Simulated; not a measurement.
# SnTe (F-43m) in the unnamed code: further runs, part 2 of 2

The unnamed code. Earlier steps stand in the parts before.

## (5) Single point, HSE06, spin-orbit coupling, no magnetisation

input

```
crystal:
  lattice:
    - [0.0, 3.611146, 3.611146]
    - [3.611146, 0.0, 3.611146]
    - [3.611146, 3.611146, 0.0]
  atoms:
    - { symbol: Te, position: [0.25, 0.25, 0.25] }
    - { symbol: Sn, position: [0.0, 0.0, 0.0] }
hamiltonian:
  xc: hse06
  pseudopotentials: { kind: paw_fr }
magnetization:
  noncollinear: true
  spin_orbit: true
kpoints:
  mp_grid: { grid: [3, 3, 3] }
scf:
  occupations: { method: fermi_dirac, width: 0.05 }
output:
  forces: true
  stress: true
  eigenvalues: true
```

Potentials or basis: unnamed-code PAW.

Output:

```text
Warning: output.stress: scf.convergence.dr2_threshold = 1e-7 eV (the SCF's general default) is looser than the 2e-10 eV advised for a printed stress (1e-10 eV for each atom of the cell: 2). What an SCF threshold leaves in a stress goes as its square root, and in the free energy as the threshold itself, and one threshold admits the most on a small cell: of the crystals measured, under no hybrid functional and no lock of the moments, on runs that ended without the residual-converged pass, on stresses that held no estimate of that error, the worst erred by over 100 MPa in a component at 1e-7 eV an atom and by under 5 at 1e-10. Set scf.convergence.dr2_threshold to 2e-10 eV or tighter. The threshold is an SCF's pass mark: one that does not reach it within its budget of iterations ends unconverged, or closes short of it on a stop that the run arms, and scf.convergence.dr2_threshold's page says what that costs each kind of run
Warning: output.stress: scf.exx.energy_threshold = 1e-6 eV is looser than the 2e-8 eV advised for a stress under a hybrid functional (1e-8 eV for each atom of the cell: 2). Every SCF of the exchange loop can meet its threshold on dr2 while the loop round them stops early: no threshold on dr2 bounds what that leaves in the stress. Set scf.exx.energy_threshold to 2e-8 eV or tighter. The threshold is the loop's pass mark: a loop that does not reach it within its budget of cycles ends unconverged, and scf.exx.energy_threshold's page has the law
GPUs: using 1 of 1 available (devices: 1).
Engine: dft, x86_64-unknown-linux-gnu
Pseudopotentials: kind: paw_fr
Pseudopotential: Te, paw_fr, valence charge 16, recommended cutoff 420 eV (normal), Te.paw#standard-fr
Pseudopotential: Sn, paw_fr, valence charge 14, recommended cutoff 420 eV (normal), Sn.paw#standard-fr
Functional definition: HSE06
  parameter a = 0.25
  parameter omega = 0.11/bohr
  exchange = pbe_x - a*pbe_x_sr(omega) + a*exact_x_sr(omega)
  correlation = pbe_c
non-collinear run that drives no moment, with spin-orbit: no starting moment large enough to seed its density (crystal.atoms[].spin), no starting occupations that ask for one, no magnetisation constraint and no magnetic field, so the semilocal B_xc is pinned to zero
device memory: the entry about to start is reckoned to put 2.0 GiB on a device that reports 61.8 GiB free (of which the cap on the GPU budget leaves the run 18.0 GiB)
GPU FFT provider: cuFFT
GPU libraries: cuBLAS 13.8.2, cuFFT 12.4.0, cuSOLVER 12.3.4
Crystal: 2 atoms, lattice volume = 94.181 Å³
Basis set: ecut = 420 eV, 1837 PW (Γ), exchange–correlation on 72×72×72 points (8 copies of the dense FFT grid, shifted against one another)
Bands: 38, of which v1, the nominal top of the filled ones, is band 30 counted from 1 (29 counted from 0)
Symmetry: 24 space group operations + 24 with time reversal
Magnetic group: BNS 216.75 (UNI 1577), of the structure as read, at distance tolerance 4.5e-5 Å
k-points: 4 of 27 (time reversal used)
Projection manifold: j_resolved (fully-relativistic pseudo-atomic orbitals)
Non-local potential: Te, projectors of the file, l = 0: 2, l = 1: 4, l = 2: 4, l = 3: 4
Non-local potential: Sn, projectors of the file, l = 0: 2, l = 1: 4, l = 2: 4, l = 3: 4
PAW form: soft (Blöchl's): semilocal exchange-correlation on the pseudo side does not see the compensation charge
PAW frozen core: Te, regenerated for the run's functional, and the local potential with it (the file was generated under x = pbe(κ = 0.804, μ = 0.2195149727645171), c = pbe(β = 0.06672455060314922))
PAW frozen core: Sn, regenerated for the run's functional, and the local potential with it (the file was generated under x = pbe(κ = 0.804, μ = 0.2195149727645171), c = pbe(β = 0.06672455060314922))
PAW one-centre angular grid: Te, 590 points (default); XC on 96 Gauss nodes
PAW one-centre angular grid: Sn, 590 points (default); XC on 96 Gauss nodes
Initial density: superposition of atomic densities (chi_scale 0.1, normalization cell, long waves kept (reshape's long-wave potential 0.00 eV rms))
Initial wavefunctions: pseudopotential atomic-orbital guess
GPU buffer pool allocated for 46656 grid points (all kernels)
GPU transforms: local potential and band sums: pruned to the plane-wave sphere, on 36×36×36
Functional: x = pbe(κ = 0.804, μ = 0.2195149727645171), c = pbe(β = 0.06672455060314922), warm-up for x = pbe(κ = 0.804, μ = 0.2195149727645171) + 0.25 (exact − pbe) at short range (hse, ω = 0.20786987370883472 Å⁻¹), c = pbe(β = 0.06672455060314922); HSE06 as pw.x's `hse` composes it (authors' and Libxc's form: `xc: wpbeh`)
[... 39 lines left out ...]
SCF iter   3: F=—  HF=-13008.638284 eV  |F-HF|=—  |Δ(HF+E_count)|=   2.75e-8  Δρ=7.64e-6  dr2=1.63e-7  dr2_m=0.00e0 (ungated)  ethr=7.29e-10  |M|=0.00e0 ∫|m|=0.00e0 μB  |m|>n=0.0e0 m-floor=0.0e0 τ_xc=0.0e0  β_m=0.60  ⟨swp⟩=4.0  Hψ=388  notcnv=0
SCF iter   4: F=—  HF=-13008.638284 eV  |F-HF|=—  |Δ(HF+E_count)|=   4.47e-7  Δρ=4.73e-6  dr2=4.41e-8  dr2_m=0.00e0 (ungated)  ethr=2.00e-10  |M|=0.00e0 ∫|m|=0.00e0 μB  |m|>n=0.0e0 m-floor=0.0e0 τ_xc=0.0e0  β_m=0.60  ⟨swp⟩=4.5  Hψ=449  notcnv=0
SCF iter   5: F=-13008.638284 eV  HF=-13008.638284 eV  |F-HF|=3.59e-9  |Δ(HF+E_count)|=   9.76e-9  Δρ=1.94e-6  dr2=6.52e-9  dr2_m=0.00e0 (ungated)  ethr=1.10e-10  |M|=0.00e0 ∫|m|=0.00e0 μB  |m|>n=0.0e0 m-floor=0.0e0 τ_xc=0.0e0  ⟨swp⟩=3.0  Hψ=288  notcnv=0
SCF 3 converged in 5 iterations: F = -13008.638284 eV  dr2 = 6.52e-9
  Residual-converged pass: ⟨swp⟩=3.0  Hψ=315  notcnv=0  max |occ|·‖R‖ = 2.4e-6 eV (tolerance 2.4e-6 eV)  dr2=6.37e-9  dr2_m=0.00e0 (ungated)  dr2_onsite=1.15e-10  max |Δocc| = 4.7e-13
hybrid outer 2: dexx = +4.208e-7 eV, tail = 2.25e-8 eV, Δε = 3.57e-3 eV (about 1.37e-4 eV left of the loop's levels)
hybrid SCF converged: 2 outer / 10 inner (+5 warm-up), last move |dexx| = 4.21e-7 eV, tail = 2.25e-8 eV
Magnetization: |M| = 0.0000 μB,  M = (+0.0000, +0.0000, +0.0000) μB
Absolute magnetization: 0.0000 μB (∫|m|)
  site 0: m = (+0.0000, +0.0000, +0.0000) μB, |m| = 0.0000 μB  (R = 1.29 Å)
  site 1: m = (+0.0000, +0.0000, +0.0000) μB, |m| = 0.0000 μB  (R = 1.29 Å)
Free energy (F): -13008.638284 eV
Frozen-core exchange: fock
Harris-Foulkes:  -13008.638284 eV  (|F-HF|=3.59e-9)
Internal energy: -13008.638257 eV  (E = F + TS)
E sigma→0 (E₀):  -13008.638270 eV
Entropy (-TS):   -0.000027 eV (-0.014 meV/atom)
Fermi energy:    4.824017 eV
--- Per-component energies (eV) ---
  E_band       = -544.279159
  E_kinetic    = 362.952229
  E_local      = -3018.631480  (includes V_loc(G=0)·N_el)
  E_nonlocal   = -345.159879
  E_hartree    = 1722.654831
  E_xc         = -400.490301
  E_vxc        = -159.688846  (∫ρ·V_xc dr)
  E_exx        = -80.898260  (= α·E_x^exact, valence–valence)
  E_paw        = -8825.094416  (= ΣΔE_a)
  E_vpaw       = -667.269260  (= ΣTr[D̂ρ^β])
  E_aug_tail   = -0.000214  (compensation charges beyond the density's cutoff)
  E_ewald      = -2424.059948
  E_core_change = 0.089179  (= ΣΔE_core)
  E_smearing   = -0.000027  (= −TS)
  E_closure    = 0.000003  (closes the sum)
  Σ components = -13008.638284   (vs F -13008.638284, Δ=0.00e0)
--- Forces (eV/Å), atoms counted from 1 ---
  atom   1  Te     0.00000000    -0.00000000    -0.00000000
  atom   2  Sn    -0.00000000     0.00000000     0.00000000
  max |Σ_I F_I| component: 4.72e-16 eV/Å
--- Stress (GPa, compression-positive) ---
       -1.332539      -0.000000      -0.000000
        0.000000      -1.332539       0.000000
        0.000000       0.000000      -1.332539
  P = ⅓ Tr σ = -1.3325 GPa (-13.325 kbar)
--- Band table (eV) ---
  k-point 0: bands = ["-35.3170", "-35.3170", "-35.3170", "-35.3170", "-33.8219", "-33.8219", "-33.8191", "-33.8191", "-33.8191", "-33.8191", "-19.9403", "-19.9403", "-19.9403", "-19.9403", "-18.8797", "-18.8797", "-18.8717", "-18.8717", "-18.8717", "-18.8717", "-8.0148", "-8.0148", "-0.7684", "-0.7684", "1.9281", "1.9281", "2.8007", "2.8007", "2.8007", "2.8007", "5.7530", "5.7530", "6.3448", "6.3448", "6.3448", "6.3448", "9.3038", "9.3038"]
  k-point 1: bands = ["-35.3170", "-35.3169", "-35.3169", "-35.3169", "-33.8218", "-33.8218", "-33.8191", "-33.8191", "-33.8190", "-33.8190", "-19.9403", "-19.9399", "-19.9397", "-19.9397", "-18.8789", "-18.8789", "-18.8724", "-18.8724", "-18.8709", "-18.8703", "-7.5779", "-7.5779", "-2.4761", "-2.4761", "1.7228", "1.7228", "2.3309", "2.3334", "2.6976", "2.6976", "6.6679", "6.6679", "7.0682", "7.0691", "7.6428", "7.6428", "10.7535", "10.7535"]
  k-point 2: bands = ["-35.3169", "-35.3169", "-35.3169", "-35.3169", "-33.8218", "-33.8218", "-33.8190", "-33.8190", "-33.8190", "-33.8190", "-19.9404", "-19.9404", "-19.9391", "-19.9391", "-18.8791", "-18.8791", "-18.8714", "-18.8714", "-18.8710", "-18.8710", "-7.4135", "-7.4135", "-2.8022", "-2.8022", "1.2712", "1.2712", "1.6032", "1.6032", "3.9657", "3.9657", "5.3126", "5.3126", "8.3399", "8.3399", "8.3907", "8.3907", "9.7767", "9.7767"]
  k-point 3: bands = ["-35.3169", "-35.3169", "-35.3168", "-35.3168", "-33.8218", "-33.8217", "-33.8190", "-33.8190", "-33.8190", "-33.8190", "-19.9410", "-19.9402", "-19.9392", "-19.9382", "-18.8803", "-18.8770", "-18.8726", "-18.8716", "-18.8704", "-18.8703", "-7.2110", "-7.2040", "-3.2599", "-3.1959", "0.5565", "0.8342", "1.5374", "1.6187", "4.0226", "4.3353", "6.7800", "6.8091", "7.9387", "8.0567", "8.1012", "8.1940", "9.9071", "9.9437"]
```

Wall time 28 s (1 × NVIDIA H100 80GB HBM3 with 2 threads of AMD EPYC 7R13 (Zen 3), shared host); peak memory 1.8 GiB.

Results:

```yaml
Free_energy: -13008.6383 eV
Pressure: -1.3 GPa
Band_gap_on_the_k_mesh: 0.98 eV, indirect (least direct gap 1.35 eV)
```

Caveat: the k mesh is coarse (spacing up to 0.50 Å⁻¹), so the values aren't converged, least of all with exact exchange; odd divisions of the mesh miss points on the zone boundary, where band edges often lie, so the gap on the mesh can be too wide; the PAW data sets come from PBE, with cores solved anew for the run's functional, which leaves a small shift of forces and pressure; the thresholds are loose for stress. A k mesh can miss the band edges.

## (6) Summary

| task | level | spin | cell | k mesh | mesh quality | gap on the mesh (eV) | pressure (GPa) | relaxed volume (Å³/atom) |
| --- | --- | --- | --- | --- | --- | --- | --- | --- |
| relaxation of cell and atoms | PBEsol0 | off | relaxed | 4 × 4 × 4 | not flagged | 0.68 | 0.0 | 44.30 |
| relaxation of cell and atoms | B3LYP | off | relaxed | 4 × 4 × 4 | not flagged | 0.94 | 0.0 | 48.67 |
| relaxation of cell and atoms | HSE06 | off | relaxed | 4 × 4 × 4 | not flagged | 0.30 | 0.0 | 45.97 |
| single point | HSE06 | SOC, no magnetisation | as given | 3 × 3 × 3 | coarse | 0.98 | -1.3 | - |

Alike in all rows: potentials or basis unnamed-code PAW; cutoff (eV) 420; smearing fermi-dirac 0.05 eV.

Caveats: some runs use coarse meshes; the PAW data sets come from PBE, with cores solved anew for the run's functional, which leaves a small shift of forces and pressure; the plane-wave basis is chosen anew once the cell has moved, so the energies of steps on either side of that aren't comparable (some runs); spin-orbit coupling is left out, which moves the levels of the heavy elements (some runs); odd divisions of the mesh miss points on the zone boundary, where band edges often lie, so the gap on the mesh can be too wide (some runs); the thresholds are loose for stress (some runs).

Total energies depend on the potentials used, so only differences within one code and one set of settings carry meaning.
